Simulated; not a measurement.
SrC2: how the free axis answers a strain

SrC2, I4/mmm, a = 4.050 Å, c = 6.744 Å. The structure is a COD entry; whether it is the stable form wasn't checked. The program: PBEsol, PAW, 420 eV, Γ-centred 8×8×4 mesh on 6 atoms, Gaussian smearing 0.02 eV; no spin polarisation. Series: uniaxial strain along a, with b, c and atoms relaxed; x is the strain in per cent. y is the change of c in per cent of 6.744 Å.

```tsv
x (%)	y (%)
-6.0	0.19
-4.0	?
-2.0	0.10
0.0	0.00
2.0	-0.12
4.0	-0.25
6.0	-0.40
```

Task: Fit y = c1 x + c2 x² to the other rows, say what c1 measures, and predict the missing y.

Result: Least squares on the rows shown. y = −0.04992 x − 0.002932 x². So −c1 = 0.050 is Poisson's ratio for this pair of axes. Along b the same runs (not shown) give 0.35. With a term in x³ added, the coefficient of x becomes -0.05430, 9 % more, which shows how far this figure hangs on the form. At x = -4.0 the fit asked for gives 0.15 %. The run gave 0.17 %, so the fit is 0.02 % too low, a small miss on the scale of the series.

Cost: 14 of the runs behind this (inputs of 6 atoms) needed 2.8 to 37 s of wall time each (median 13 s), on one thread of AMD EPYC 9R45 (Zen 5). For example: PBEsol single point, 2.8 s; PBEsol cell relaxation (6 runs), 26 to 37 s each. This isn't a like-for-like benchmark. The hosts were shared, and the program was a development build.
